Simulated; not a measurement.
## BaO: the effect of functional

BaO:

```
CELL_PARAMETERS angstrom
0.00000 2.69386 2.69386
2.69386 0.00000 2.69386
2.69386 2.69386 0.00000
ATOMIC_POSITIONS crystal
Ba 0.00000 0.00000 0.00000
O 0.50000 0.50000 0.50000
```

The cell isn't the ideal one: volume scaled by 0.94.

Alike in all runs:

```yaml
Program: an electronic-structure code
Task: single point
Potentials_or_basis: built-in PAW
k_mesh: 8 × 8 × 8
Occupations: fermi-dirac, width 0.05 eV
Spin: no spin polarisation
```

```csv
functional,cutoff,gap on the mesh (eV),pressure (GPa)
LDA,420 eV (not typed: the program's choice for these potentials),1.57,2.3
PBEsol,420 eV (not typed: the program's choice for these potentials),1.61,5.0
r2SCAN,500 eV (not typed: the program's choice for these potentials),?,?
```

Q: What does the run with functional r2SCAN give?

A: gap on the mesh 2.05 eV; pressure 7.9 GPa.

Caveats: spin-orbit coupling is left out, which moves the levels of the heavy elements; the PAW data sets come from PBE, with cores solved anew for the run's functional, which leaves a small shift of forces and pressure.

A k mesh can miss the band edges.

Wall times with 2 atoms in the input: PBEsol single point, 1.2 s; LDA single point, 1.2 s; r2SCAN single point, 3.2 s. They ran on 2 threads of AMD EPYC 7R43 (Zen 3). The times give a sense of scale, and aren't a controlled comparison. The hosts were shared, and the program was a development build.
